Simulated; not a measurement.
Runs of the program on TiC. The structure is cubic, space group Fm-3m (No. 225). Conventional cell: a = 4.331 Å, b = 4.331 Å, c = 4.331 Å, α = 90.00°, β = 90.00°, γ = 90.00°. Ti (site symmetry m-3m) is surrounded by 6 C at 2.17 Å. C (site symmetry m-3m) has 6 Ti at 2.17 Å as nearest neighbours. The cell is a database's computed one.

```tsv
level	cell	cutoff (eV)	pressure (GPa)
PBE	as given	313	(a)
LDA	as given	312	-12.5
PBEsol	strain_z = 0	312	-6.7
r2SCAN	as given	313	-0.7
PBEsol	as given	312	-6.7
```

Alike in all rows: task band structure; potentials or basis all-electron LAPW, scalar-relativistic; no spin polarisation; k mesh 11 × 11 × 11; smearing fermi-dirac 0.05 eV; basis error allowed 0.001 eV/atom.

Question: Fill in the values left out.

Answer: (a) 0.3.

Run times: 5 timed runs behind this (inputs of 2 atoms) took 8.5 to 14 s of wall time each (median 9.2 s), on one thread of Arm Neoverse V1 or Arm Neoverse V2. The hosts were shared, so the times are rough. The program was a development build.
